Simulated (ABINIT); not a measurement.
# SnSe2 (P-3m1) in ABINIT: settings compared, part 2 of 3

ABINIT 10.8.3 (patched build). The steps go on from the part before.

**3. Band structure, LDA-PZ**

Contents of run.abi:

```
# Datasets: ground state, then fixed potential
ndtset 2

# Pseudopotentials
pp_dirpath "./"
pseudos "Sn.LDA_PW-JTH.xml, Se.LDA_PW-JTH.xml"

# Structure
acell 3*1.0 Angstrom
rprim
     3.8110000000     0.0000000000     0.0000000000
    -1.9055000000     3.3004228138     0.0000000000
     0.0000000000     0.0000000000     6.1360000000
ntypat 2
znucl 50 34
natom 3
typat 1 2 2
xred
     0.0000000000     0.0000000000     0.0000000000
     0.6666666667     0.3333333333     0.7510000000
     0.3333333333     0.6666666667     0.2490000000

# Plane-wave basis
ecut 15.0
pawecutdg 30.0

# Exchange and correlation
ixc 2

# Bands and occupations
occopt 3
tsmear 0.05 eV

# SCF cycle
nstep 100

# Output
iomode 3
prtwf 0
prteig 0
prtebands 0
enunit 1
prtden1 1

# Dataset 1
kptopt1 1
ngkpt1 8 8 5
nshiftk1 1
shiftk1 0.0 0.0 0.0
nband1 17
tolvrs1 1.0e-9

# Dataset 2: bands along G-M-K-G-A-L-H-A
iscf2 -2
getden2 1
nband2 21
nbdbuf2 2
tolwfr2 1.0e-12
kptopt2 -7
ndivsm2 8
prteig2 1
prtvol2 -3
kptbounds2
     0.0000000000     0.0000000000     0.0000000000
     0.5000000000     0.0000000000     0.0000000000
     0.3333333333     0.3333333333     0.0000000000
     0.0000000000     0.0000000000     0.0000000000
     0.0000000000     0.0000000000     0.5000000000
     0.5000000000     0.0000000000     0.5000000000
     0.3333333333     0.3333333333     0.5000000000
     0.0000000000     0.0000000000     0.5000000000
```

Potentials or basis: JTH PAW LDA v2.0.

On the command line:

```console
$ abinit run.abi > log 2>&1
```

The run converged. Its results:

| Quantity | Value |
| --- | --- |
| Free energy | -2428.5401 eV |
| Largest force | 0.490 eV/Å |
| Band gap on the k mesh | 0.67 eV, indirect (least direct gap 0.88 eV) |
| Valence electrons inside the program's atomic spheres | Sn 11.96; Se 3.94 |

Forces on the atoms (eV/Å):
```
Sn   0.000  0.000  0.000
Se   0.000  0.000 -0.490
Se   0.000  0.000  0.490
```

Levels at the corners of the path, in eV from the valence-band top:
```
point  band 10  band 11  band 12  band 13  band 14  band 15  band 16  band 17
    Γ    -0.75    -0.42    -0.42    -0.05     0.82     2.75     4.51     4.51
    M    -2.98    -2.74    -1.29    -0.33     1.01     3.59     5.30     5.34
    K    -3.78    -3.42    -1.59    -1.59     1.24     6.51     6.51     7.07
    Γ    -0.75    -0.42    -0.42    -0.05     0.82     2.75     4.51     4.51
    A    -0.84    -0.84    -0.26    -0.26     2.27     2.71     4.23     4.23
    L    -2.58    -2.06    -0.90    -0.73     0.70     4.06     4.66     5.76
    H    -4.29    -3.81    -0.41    -0.41     2.40     4.55     4.55     6.06
    A    -0.84    -0.84    -0.26    -0.26     2.27     2.71     4.23     4.23
```

Caveat: spin-orbit coupling is left out, which moves the levels of the heavy elements; an odd mesh through Γ misses points on the zone boundary, where band edges often lie.

**4. Band structure, WC**

Edit run.abi of step 3 so:

```diff
@@ -5,10 +5,10 @@
 pp_dirpath "./"
-pseudos "Sn.LDA_PW-JTH.xml, Se.LDA_PW-JTH.xml"
+pseudos "Sn.GGA_PBE-JTH.xml, Se.GGA_PBE-JTH.xml"
 
 # Structure
-acell 3*1.0 Angstrom
+acell 3*1.0
 rprim
-     3.8110000000     0.0000000000     0.0000000000
-    -1.9055000000     3.3004228138     0.0000000000
-     0.0000000000     0.0000000000     6.1360000000
+     7.2017462609     0.0000000000     0.0000000000
+    -3.6008731305     6.2368952135     0.0000000000
+     0.0000000000     0.0000000000    11.5953595007
 ntypat 2
@@ -23,3 +23,3 @@
 # Plane-wave basis
-ecut 15.0
+ecut 408.170794 eV
 pawecutdg 30.0
@@ -27,3 +27,3 @@
 # Exchange and correlation
-ixc 2
+ixc 23
 
@@ -31,3 +31,3 @@
 occopt 3
-tsmear 0.05 eV
+tsmear 0.00183747
 
@@ -43,2 +43,5 @@
 prtden1 1
+prtvha1 1
+prtvclmb1 1
+prtpot1 1
 
@@ -59,3 +62,3 @@
 kptopt2 -7
-ndivsm2 8
+ndivsm2 5
 prteig2 1
```

Potentials or basis: JTH PAW PBE v2.0.

On the command line:

```console
$ abinit run.abi > log 2>&1
```

run.abo:

```text
.Version 10.8.3 of ABINIT
 DATASET    1 : space group P-3 m 1 (#164); Bravais hP (primitive hexag.)
================================================================================
 Values of the parameters that define the memory need for DATASET  1.
     intxc =       0    ionmov =       0      iscf =      17    lmnmax =      18
     lnmax =       6     mgfft =      45  mpssoang =       3    mqgrid =    3001
     natom =       3  nloc_mem =       2    nspden =       1   nspinor =       1
    nsppol =       1      nsym =      12    n1xccc =       1    ntypat =       2
    occopt =       3   xclevel =       2
       mpw =        1460          nfft =       32805          nkpt =          40
 PAW method is used; the additional fine FFT grid is defined by:
   mgfftf=        60    nfftf =     77760
================================================================================
================================================================================

 DATASET    2 : space group P-3 m 1 (#164); Bravais hP (primitive hexag.)
================================================================================
 Values of the parameters that define the memory need for DATASET  2.
     intxc =       0    ionmov =       0      iscf =      -2    lmnmax =      18
     lnmax =       6     mgfft =      45  mpssoang =       3    mqgrid =    3001
     natom =       3  nloc_mem =       2    nspden =       1   nspinor =       1
    nsppol =       1      nsym =      12    n1xccc =       1    ntypat =       2
    occopt =       3   xclevel =       2
       mpw =        1466          nfft =       32805          nkpt =          56
[... 1036 lines left out ...]
 -19.45534  -19.44614  -19.41210  -19.39897  -19.39551  -12.04179  -10.80010   -3.61292
  -0.34248    0.33228    0.44851    1.07732    1.42778    4.14460    5.19181    6.36192
   6.43679    8.97287    9.92720   10.38776   11.22412
 kpt#  55, nband= 21, wtk=  1.00000, kpt=  0.0303  0.0303  0.5000 (reduced coord)
 -19.45140  -19.44895  -19.41459  -19.39695  -19.39605  -12.12360  -10.86212   -3.51972
  -0.35498    0.73656    0.81635    1.32181    1.48886    4.13266    4.74457    6.09929
   6.12531    9.57893    9.84062   10.16741   11.00713
 kpt#  56, nband= 21, wtk=  1.00000, kpt=  0.0000  0.0000  0.5000 (reduced coord)
 -19.44999  -19.44999  -19.41542  -19.39616  -19.39616  -12.15109  -10.88336   -3.49064
  -0.36880    0.92024    0.92024    1.49002    1.49002    4.09464    4.51942    6.03129
   6.03129    9.77960   10.09508   10.09508   10.54557

== END DATASET(S) ==============================================================
================================================================================

 -outvars: echo values of variables after computation  --------
            acell      1.0000000000E+00  1.0000000000E+00  1.0000000000E+00 Bohr
           etotal1    -8.8963172539E+01
            fcart1    -0.0000000000E+00  5.7563795895E-29 -0.0000000000E+00
                       1.4955512875E-28 -3.7416467332E-28 -1.2615706960E-02
                      -1.4955512875E-28  3.1660087742E-28  1.2615706960E-02
            rprim      7.2017462609E+00  0.0000000000E+00  0.0000000000E+00
                      -3.6008731305E+00  6.2368952135E+00  0.0000000000E+00
                       0.0000000000E+00  0.0000000000E+00  1.1595359501E+01
           strten1    -6.6366694541E-05 -6.6366694410E-05 -1.2859396155E-04
                       0.0000000000E+00  0.0000000000E+00  6.7172712819E-14
           xangst      0.0000000000E+00  0.0000000000E+00  0.0000000000E+00
                       1.9054999987E+00  1.1001409372E+00  4.6081359969E+00
                      -1.7639782332E-11  2.2002818744E+00  1.5278639990E+00
             xred      0.0000000000E+00  0.0000000000E+00  0.0000000000E+00
                       6.6666666667E-01  3.3333333333E-01  7.5100000000E-01
                       3.3333333333E-01  6.6666666667E-01  2.4900000000E-01
 Calculation completed.
```

Results:

```yaml
Free_energy: -2420.8112 eV
Largest_force: 0.649 eV/Å
Band_gap_on_the_k_mesh: 0.72 eV, indirect (least direct gap 0.98 eV)
Valence_electrons_inside_the_program's_atomic_spheres: Sn 11.94; Se 3.94
```

Forces on the atoms (eV/Å):
```
Sn   0.000  0.000  0.000
Se   0.000  0.000 -0.649
Se   0.000  0.000  0.649
```

Levels at the corners of the path, in eV from the valence-band top:
```tsv
point	band 10	band 11	band 12	band 13	band 14	band 15	band 16	band 17
Γ	-0.74	-0.42	-0.42	-0.05	0.94	2.80	4.56	4.56
M	-2.97	-2.73	-1.27	-0.33	1.05	3.65	5.31	5.40
K	-3.78	-3.41	-1.58	-1.58	1.31	6.57	6.57	7.14
Γ	-0.74	-0.42	-0.42	-0.05	0.94	2.80	4.56	4.56
A	-0.83	-0.83	-0.26	-0.26	2.34	2.77	4.28	4.28
L	-2.57	-2.05	-0.89	-0.73	0.76	4.11	4.72	5.74
H	-4.29	-3.79	-0.41	-0.41	2.46	4.61	4.61	6.14
A	-0.83	-0.83	-0.26	-0.26	2.34	2.77	4.28	4.28
```

Caveat: the PAW data sets were made with another functional, which shifts forces and pressure a little; spin-orbit coupling is left out, which moves the levels of the heavy elements; an odd mesh through Γ misses points on the zone boundary, where band edges often lie.

**5. Band structure, HCTH407**

Edit run.abi of step 4 so:

```diff
@@ -5,3 +5,3 @@
 pp_dirpath "./"
-pseudos "Sn.GGA_PBE-JTH.xml, Se.GGA_PBE-JTH.xml"
+pseudos "Sn.GGA_PBE-JTH_sp.xml, Se.GGA_PBE-JTH.xml"
 
@@ -27,3 +27,3 @@
 # Exchange and correlation
-ixc 23
+ixc 27
 
@@ -41,7 +41,4 @@
 prtebands 0
-enunit 1
+enunit 2
 prtden1 1
-prtvha1 1
-prtvclmb1 1
-prtpot1 1
 
@@ -52,3 +49,3 @@
 shiftk1 0.0 0.0 0.0
-nband1 17
+nband1 12
 tolvrs1 1.0e-9
@@ -58,3 +55,3 @@
 getden2 1
-nband2 21
+nband2 16
 nbdbuf2 2
```

Potentials or basis: JTH PAW PBE v2.0 sp.

On the command line:

```console
$ abinit run.abi > log 2>&1
```

It converged, with:

```
Free energy                                           : -621.6066 eV
Largest force                                         : 0.408 eV/Å
Band gap on the k mesh                                : 0.91 eV, indirect (least direct gap 1.22 eV)
Valence electrons inside the program's atomic spheres : Sn 2.53; Se 4.01
```

Forces in eV/Å, atoms in the order of the input:
```
Sn   0.000  0.000  0.000
Se   0.000  0.000 -0.408
Se   0.000  0.000  0.408
```

Levels at the corners of the path, in eV from the valence-band top:
```
point  band 6  band 7  band 8  band 9  band 10  band 11
    Γ   -0.45   -0.45   -0.05    1.17     3.27     4.72
    M   -2.63   -1.14   -0.36    1.21     4.10     5.57
    K   -3.28   -1.46   -1.46    1.49     6.72     6.72
    Γ   -0.45   -0.45   -0.05    1.17     3.27     4.72
    A   -0.79   -0.30   -0.30    2.41     3.21     4.46
    L   -1.97   -0.83   -0.72    0.92     4.63     5.11
    H   -3.61   -0.40   -0.40    2.47     5.00     5.00
    A   -0.79   -0.30   -0.30    2.41     3.21     4.46
```

Caveat: the PAW data sets were made with another functional, which shifts forces and pressure a little; spin-orbit coupling is left out, which moves the levels of the heavy elements; this set keeps more shells in the core, which shifts pressures and gaps; an odd mesh through Γ misses points on the zone boundary, where band edges often lie.

(Part 2 of 3 ends here.)
